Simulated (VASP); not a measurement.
# CuO (Cc) in VASP: equation of state

How stiff is CuO in PBE, and what volume does it want? The cell is scaled to several volumes.

All numbers are computed with VASP 6.6.1; they aren't measurements. Logs are shortened: lines on timing, memory, paths and dates and some standing lists are left out, and cuts for length are marked.

**1. Starting point**

Symmetry: Cc, No. 9, monoclinic system. Conventional cell: a = 4.689 Å, b = 3.427 Å, c = 5.132 Å, α = 90.00°, β = 99.65°, γ = 90.00°. Around Cu (site symmetry 1) lie 4 O at 1.91 to 2.02 Å. O (site symmetry 1) is surrounded by 4 Cu at 1.91 to 2.02 Å.

**2. Equation of state, PBE, 9.55 Å³/atom (volume scaled by 0.94)**

Input file INCAR:

```
PREC = Accurate ; ENCUT = 520
EDIFF = 1E-7 ; ISMEAR = -1
SIGMA = 0.05 ; LREAL = False
LASPH = True ; NELM = 100
ALGO = Normal ; ISIF = 2
LWAVE = False ; LCHARG = False
GGA = PE ; NBANDS = 25
```

Input file KPOINTS:

```
Automatic mesh
0
Gamma
  10 10 5
```

Input file POSCAR:

```
CuO
1.0
    2.2967863347     -1.6784226623      0.0000000000
    2.2967863347      1.6784226623      0.0000000000
   -0.8429827377      0.0000000000      4.9561566325
Cu O
2 2
Direct
    0.0032000000      0.4968000000      0.0000000000
    0.4968000000      0.0032000000      0.5000000000
    0.5714000000      0.4056000000      0.2537000000
    0.4056000000      0.5714000000      0.7537000000
```

Potentials or basis: VASP PAW PBE potentials, release 64 (Cu, O).

Launch:

```console
> cat potpaw_PBE.64/Cu/POTCAR potpaw_PBE.64/O/POTCAR > POTCAR
> mpirun -np 1 vasp_std > vasp.out
```

OUTCAR:

```text
PREC = Accurate
   ENCUT = 520
   EDIFF = 1E-7
   ISMEAR = -1
   LREAL = False
   LASPH = True
   NELM = 100
   ISIF = 2
   GGA = PE

 Found    141 irreducible k-points:

 Following reciprocal coordinates:
            Coordinates               Weight
  0.000000  0.000000  0.000000      1.000000
  0.100000  0.000000  0.000000      4.000000
  0.200000  0.000000  0.000000      4.000000
  0.300000  0.000000  0.000000      4.000000
  0.400000  0.000000  0.000000      4.000000
  0.500000  0.000000  0.000000      2.000000
   k-points           NKPTS =    141   k-points in BZ     NKDIM =    141   number of bands    NBANDS=     25
   number of dos      NEDOS =    301   number of ions     NIONS =      4
   total plane-waves  NPLWV =  23040
   dimension x,y,z NGX =    24 NGY =   24 NGZ =   40
   dimension x,y,z NGXF=    48 NGYF=   48 NGZF=   80
   ions per type =               2   2
   NGX,Y,Z   is equivalent  to a cutoff of  14.03, 14.03, 13.23 a.u.
   NGXF,Y,Z  is equivalent  to a cutoff of  28.05, 28.05, 26.45 a.u.
 SYSTEM =  unknown system
   PREC   = accura    normal or accurate (medium, high low for compatibility)
   ISTART =      0    job   : 0-new  1-cont  2-samecut
   ICHARG =      2    charge: 1-file 2-atom 10-const
   ISPIN  =      1    spin polarized calculation?
   LNONCOLLINEAR =      F non collinear calculations
   LSORBIT =      F    spin-orbit coupling
   LASPH  =      T    aspherical Exc in radial PAW
   ENCUT  =  520.0 eV  38.22 Ry    6.18 a.u.   5.29  5.29  9.35*2*pi/ulx,y,z
   NELM   =    100;   NELMIN=  2; NELMDL= -5     # of ELM steps
   EDIFF  = 0.1E-06   stopping-criterion for ELM
   LREAL  =      F    real-space projection
   EDIFFG = 0.1E-05   stopping-criterion for IOM
   NSW    =      0    number of steps for IOM
   IBRION =     -1    ionic relax: 0-MD 1-quasi-New 2-CG
   NFREE  =      0    steps in history (QN), initial steepest desc. (CG)
   ISIF   =      2    stress and relaxation
   ISYM   =      2    0-nonsym 1-usesym 2-fastsym
   POTIM  = 0.5000    time-step for ionic-motion
   TEBEG  =    0.0;   TEEND  =   0.0 temperature during run
   PSTRESS=    0.0 pullay stress
   NELECT =      34.0000    total number of electrons
   NUPDOWN=      -1.0000    fix difference up-down
   EMIN   =  10.00;   EMAX   =-10.00  energy-range for DOS
   EFERMI =   0.00;   METHOD = LEGACY
   ISMEAR =    -1;   SIGMA  =   0.05  broadening in eV -4-tet -1-fermi 0-gaus
   EFERMI_NEDOS =   21; number of points for ismear=-14 and -15
   IALGO  =     38    algorithm
   IMIX   =      4    mixing-type and parameters
     AMIX     =   0.40;   BMIX     =  1.00
     AMIX_MAG =   1.60;   BMIX_MAG =  1.00
  volume/ion in A,a.u.               =       9.55        64.47
  Fermi-wavevector in a.u.,A,eV,Ry     =   1.574595  2.975553 33.733589  2.479349
  Thomas-Fermi vector in A             =   2.675705
   LORBIT       =      0    0 simple, 1 ext, 2 COOP (PROOUT), +10 PAW based schemes
   GGA     = PE    functional components
   LHFCALC =     F    Hartree Fock is set to
   AEXX    =    0.0000 exact exchange contribution
   IVDW    =     0    specifies the selected vdW correction
   LEPSILON=     F    determine dielectric tensor
   LRPA    =     F    only Hartree local field effects (RPA)
 non-spin polarized calculation
  energy-cutoff  :      520.00
  volume of cell :       38.21
 maximum number of plane-waves:      1045
 NGX is ok and might be reduce to    24
   NGX = 11   NGY = 11   NGZ = 19

 number of electron      34.0000012 magnetization

 Free energy of the ion-electron system (eV)
  ---------------------------------------------------
  ext. energy  EPLUGINS =         0.00000000
  ---------------------------------------------------
  free energy    TOTEN  =       -19.29089713 eV

  energy without entropy =      -19.27261781  energy(sigma->0) =      -19.28175747

 E-fermi :   6.5546     XC(G=0): -12.2563

 val. band max:        6.5443222619   @ k =   0.5000   0.1000   0.2000
 cond. band min:       6.5643535867   @ k =   0.4000   0.2000   0.4000
 fundamental gap:      0.0200313249
 Fermi energy:         6.5545882944

 k-point     1 :       0.0000    0.0000    0.0000
  band No.  band energies     occupation
      1     -13.9635      2.00000
      2     -12.4714      2.00000
      3      -2.2089      2.00000
      4       0.5418      2.00000
      5       0.9175      2.00000
      6       2.8457      2.00000
[... 17 lines left out ...]
     24      23.1926      0.00000
     25      23.6223      0.00000

 k-point     2 :       0.1000    0.0000    0.0000
  band No.  band energies     occupation
      1     -13.8877      2.00000
      2     -12.4484      2.00000
      3      -2.0925      2.00000
      4       0.5214      2.00000
      5       0.8883      2.00000
      6       2.0647      2.00000
[... 17 lines left out ...]
     24      22.8379      0.00000
     25      23.9691      0.00000

 k-point     3 :       0.2000    0.0000    0.0000
  band No.  band energies     occupation
      1     -13.6815      2.00000
      2     -12.3872      2.00000
      3      -1.7809      2.00000
      4       0.4429      2.00000
      5       0.7533      2.00000
      6       1.0150      2.00000
[... 17 lines left out ...]
     24      21.9504      0.00000
     25      23.5116      0.00000

 k-point     4 :       0.3000    0.0000    0.0000
  band No.  band energies     occupation
      1     -13.4081      2.00000
      2     -12.3101      2.00000
      3      -1.3876      2.00000
      4      -0.2169      2.00000
      5       0.3564      2.00000
      6       0.8982      2.00000
[... 17 lines left out ...]
     24      20.8305      0.00000
     25      23.0898      0.00000

 k-point     5 :       0.4000    0.0000    0.0000
  band No.  band energies     occupation
      1     -13.1686      2.00000
      2     -12.2476      2.00000
      3      -1.1046      2.00000
      4      -0.9424      2.00000
      5       0.3126      2.00000
      6       0.9051      2.00000
[... 17 lines left out ...]
     24      19.9634      0.00000
     25      22.7219      0.00000

 k-point     6 :       0.5000    0.0000    0.0000
  band No.  band energies     occupation
      1     -13.0718      2.00000
      2     -12.2239      2.00000
      3      -1.2705      2.00000
      4      -0.9374      2.00000
      5       0.3130      2.00000
      6       0.9061      2.00000
[... 17 lines left out ...]
     24      19.6654      0.00000
     25      22.5676      0.00000

 [... further k-points ...]

------------------------ aborting loop because EDIFF is reached ----------------------------------------

  FORCE on cell =-STRESS in cart. coord.  units (eV):
  Direction    XX          YY          ZZ          XY          YZ          ZX
  --------------------------------------------------------------------------------------
  -------------------------------------------------------------------------------------
  Total        4.8698859      4.1639878      5.1799848      0.0000000      0.0000000     -0.9024001
  in kB      204.1890356    174.5914932    217.1911481      0.0000000      0.0000000    -37.8366582
  external PRESSURE =     198.6572256 kB  Pullay stress =       0.0000000 kB

 VOLUME and BASIS-vectors are now :
 -----------------------------------------------------------------------------
  energy-cutoff  :      520.00
  volume of cell :       38.21
      direct lattice vectors                 reciprocal lattice vectors
     2.296786335 -1.678422662  0.000000000     0.217695478 -0.297898742  0.037027387
     2.296786335  1.678422662  0.000000000     0.217695478  0.297898742  0.037027387
    -0.842982738  0.000000000  4.956156632     0.000000000  0.000000000  0.201769249

 POSITION                                       TOTAL-FORCE (eV/Angst)
 -----------------------------------------------------------------------------------
      1.14839      0.82847      0.00000        -0.809249      0.478546      0.325483
      0.72690     -0.82847      2.47808        -0.809249     -0.478546      0.325483
      2.03010     -0.27828      1.25738         0.809249      0.053871     -0.325483
      1.60860      0.27828      3.73546         0.809249     -0.053871     -0.325483
 -----------------------------------------------------------------------------------
    total drift:                                0.000160      0.000000      0.000591

  FREE ENERGIE OF THE ION-ELECTRON SYSTEM (eV)
  ---------------------------------------------------
  free  energy   TOTEN  =       -19.2908971279 eV

  energy  without entropy=      -19.2726178077  energy(sigma->0) =      -19.28175747
```

Run time: 85 s. Hardware: 1 thread of Intel Xeon 6975P-C (Granite Rapids), shared host; peak memory 0.23 GiB.

What came out:

```
Free energy            : -19.2909 eV
Pressure               : 19.9 GPa
Largest force          : 0.995 eV/Å
Band gap on the k mesh : none (metal or under the smearing width)
```

Caveat: the run has no spin polarisation; semilocal functionals often make such compounds metallic where correlation or magnetic order opens a gap, which also shifts bond lengths.

**3. Equation of state, PBE, 9.76 Å³/atom (volume scaled by 0.96)**

Input file INCAR:

```
ALGO = Normal ; EDIFF = 1E-7
ENCUT = 520 ; GGA = PE
ISIF = 2 ; ISMEAR = -1
LASPH = True ; LCHARG = False
LREAL = False ; LWAVE = False
NBANDS = 25 ; NELM = 60
PREC = Accurate ; SIGMA = 0.05
```

Input file KPOINTS:

```
k-points
0
Gamma
  10 10 5
```

Input file POSCAR:

```
CuO
1.0
    2.3129614193     -1.6902429297      0.0000000000
    2.3129614193      1.6902429297      0.0000000000
   -0.8489194314      0.0000000000      4.9910602940
Cu O
2 2
Direct
    0.0032000000      0.4968000000      0.0000000000
    0.4968000000      0.0032000000      0.5000000000
    0.5714000000      0.4056000000      0.2537000000
    0.4056000000      0.5714000000      0.7537000000
```

Potentials or basis: VASP PAW PBE potentials, release 64 (Cu, O).

Launch:

```console
> cat potpaw_PBE.64/Cu/POTCAR potpaw_PBE.64/O/POTCAR > POTCAR
> mpirun -np 1 vasp_std > vasp.out
```

It took 79 s on 1 thread of Intel Xeon 6975P-C (Granite Rapids), shared host; peak memory 0.24 GiB.

Results (log left out):

| Property | Result |
| --- | --- |
| Free energy | -19.3800 eV |
| Pressure | 14.9 GPa |
| Largest force | 0.921 eV/Å |
| Band gap on the k mesh | none (metal or under the smearing width) |

Caveat: the run has no spin polarisation; semilocal functionals often make such compounds metallic where correlation or magnetic order opens a gap, which also shifts bond lengths.

**4. Equation of state, PBE, 9.96 Å³/atom (volume scaled by 0.98)**

Input file INCAR:

```
SYSTEM = CuO
  PREC = Accurate
  ENCUT = 520
  EDIFF = 1E-7
  ISMEAR = -1
  SIGMA = 0.05
  LREAL = .FALSE.
  LASPH = .TRUE.
  NELM = 100
  ALGO = Normal
  ISIF = 2
  LWAVE = .FALSE.
  LCHARG = .FALSE.
  GGA = PE
  NBANDS = 25
```

Input file KPOINTS:

```
regular mesh
0
G
  10 10 5
  0 0 0
```

Input file POSCAR:

```
CuO
1.0
    2.3289133814     -1.7019001459      0.0000000000
    2.3289133814      1.7019001459      0.0000000000
   -0.8547742332      0.0000000000      5.0254824872
Cu O
2 2
Direct
    0.0032000000      0.4968000000      0.0000000000
    0.4968000000      0.0032000000      0.5000000000
    0.5714000000      0.4056000000      0.2537000000
    0.4056000000      0.5714000000      0.7537000000
```

Launch:

```console
> cat potpaw_PBE.64/Cu/POTCAR potpaw_PBE.64/O/POTCAR > POTCAR
> mpirun -np 1 vasp_std > vasp.out
```

Wall time 72 s (1 thread of Intel Xeon 6975P-C (Granite Rapids), shared host); peak memory 0.24 GiB.

The run converged. Its results:

```yaml
Free_energy: -19.4451 eV
Pressure: 10.4 GPa
Largest_force: 0.853 eV/Å
Band_gap_on_the_k_mesh: none (metal or under the smearing width)
```

Caveat: the run has no spin polarisation; semilocal functionals often make such compounds metallic where correlation or magnetic order opens a gap, which also shifts bond lengths.

**5. Equation of state, PBE, 10.37 Å³/atom (volume scaled by 1.02)**

Input file INCAR:

```
PREC     = Accurate       # precision mode
ENCUT    = 520            # plane-wave cutoff, eV
EDIFF    = 1E-7           # SCF threshold, eV
ISMEAR   = -1             # smearing method
SIGMA    = 0.05           # smearing width, eV
LREAL    = False          # projectors in reciprocal space
LASPH    = True           # aspherical terms in the spheres
NELM     = 60             # most SCF steps
ALGO     = Normal         # electronic algorithm
ISIF     = 2              # what is computed and relaxed
LWAVE    = False          # write WAVECAR
LCHARG   = False          # write CHGCAR
GGA      = PE             # functional
NBANDS   = 25             # bands
```

Input file KPOINTS:

```
Automatic mesh
0
Gamma
  10 10 5
```

Input file POSCAR:

```
CuO
1.0
    2.3601776944     -1.7247471694      0.0000000000
    2.3601776944      1.7247471694      0.0000000000
   -0.8662490821      0.0000000000      5.0929466782
Cu O
2 2
Direct
    0.0032000000      0.4968000000      0.0000000000
    0.4968000000      0.0032000000      0.5000000000
    0.5714000000      0.4056000000      0.2537000000
    0.4056000000      0.5714000000      0.7537000000
```

Launch:

```console
> cat potpaw_PBE.64/Cu/POTCAR potpaw_PBE.64/O/POTCAR > POTCAR
> mpirun -np 1 vasp_std > vasp.out
```

Run time: 70 s. Hardware: 1 thread of Intel Xeon 6975P-C (Granite Rapids), shared host; peak memory 0.24 GiB.

It converged, with:

```
Free energy            : -19.5128 eV
Pressure               : 2.8 GPa
Largest force          : 0.729 eV/Å
Band gap on the k mesh : none (metal or under the smearing width)
```

Caveat: the run has no spin polarisation; semilocal functionals often make such compounds metallic where correlation or magnetic order opens a gap, which also shifts bond lengths.

**6. Equation of state, PBE, 10.57 Å³/atom (volume scaled by 1.04)**

INCAR: that of step 5 with these lines changed.

```diff
@@ -7,3 +7,3 @@
 LASPH    = True           # aspherical terms in the spheres
-NELM     = 60             # most SCF steps
+NELM     = 80             # most SCF steps
 ALGO     = Normal         # electronic algorithm
```

KPOINTS is that of step 5.

Input file POSCAR:

```
CuO
1.0
    2.3755039530     -1.7359471401      0.0000000000
    2.3755039530      1.7359471401      0.0000000000
   -0.8718742338      0.0000000000      5.1260186872
Cu O
2 2
Direct
    0.0032000000      0.4968000000      0.0000000000
    0.4968000000      0.0032000000      0.5000000000
    0.5714000000      0.4056000000      0.2537000000
    0.4056000000      0.5714000000      0.7537000000
```

Potentials or basis: VASP PAW PBE potentials, release 64 (Cu, O).

Launch:

```console
> cat potpaw_PBE.64/Cu/POTCAR potpaw_PBE.64/O/POTCAR > POTCAR
> mpirun -np 1 vasp_std > vasp.out
```

It took 75 s on 1 thread of Intel Xeon 6975P-C (Granite Rapids), shared host; peak memory 0.24 GiB.

Results (log left out):

* Free energy: -19.5197 eV
* Pressure: -0.5 GPa
* Largest force: 0.712 eV/Å
* Band gap on the k mesh: none (metal or under the smearing width)

Caveat: the run has no spin polarisation; semilocal functionals often make such compounds metallic where correlation or magnetic order opens a gap, which also shifts bond lengths.

(Part 1 of 2 ends here.)
